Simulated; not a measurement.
# Choice of functional: InP

```
CELL_PARAMETERS angstrom
0.00000 2.85500 2.85500
2.85500 0.00000 2.85500
2.85500 2.85500 0.00000
ATOMIC_POSITIONS crystal
In 0.00000 0.00000 0.00000
P 0.50000 0.50000 0.50000
```

Atoms are numbered in the order listed.

The conventional cell has a = 5.710 Å, b = 5.710 Å, c = 5.710 Å, α = 90.00°, β = 90.00°, γ = 90.00°. In (atom 1) has 6 P at 2.85 Å as nearest neighbours. Around P (atom 2) lie 6 In at 2.85 Å.

The geometry is COD entry 1538565, unchecked; take it as a test cell.

No spin–orbit coupling, which matters for the heavy atoms here.

One fixed cell is solved with several functionals by all-electron LAPW, scalar-relativistically. A positive pressure means that the functional wants a larger cell.

Settings: a Γ-centred 11×11×11 k mesh, Fermi–Dirac smearing of 0.03 eV, basis error target 0.25 meV/atom, no spin polarisation.

Order the settings by the pressure that they give at this fixed cell, lowest first.
A. PBE
B. PBEsol
C. LDA
D. r²SCAN

C (-9.66 GPa), B (-8.23 GPa), D (-7.37 GPa), A (-5.36 GPa).

```
setting  P (GPa)  lowest level at Γ above −25 eV, from the valence-band top or, without a gap, the Fermi level (eV)
    PBE    -5.36                                                                                             -14.10
    LDA    -9.66                                                                                             -13.99
 PBEsol    -8.23                                                                                             -14.02
 r²SCAN    -7.37                                                                                             -14.74
```

Run times: 4 timed runs behind this (inputs of 2 atoms) took 11 to 17 s of wall time each, on one thread (processor not recorded). Launch command of the longest: `dft run input.yaml --threads 1 --pin off --max-ram 2048MiB --backend cpu --events-out ev --progress --plain --runs-dir out`. The program was a development build.
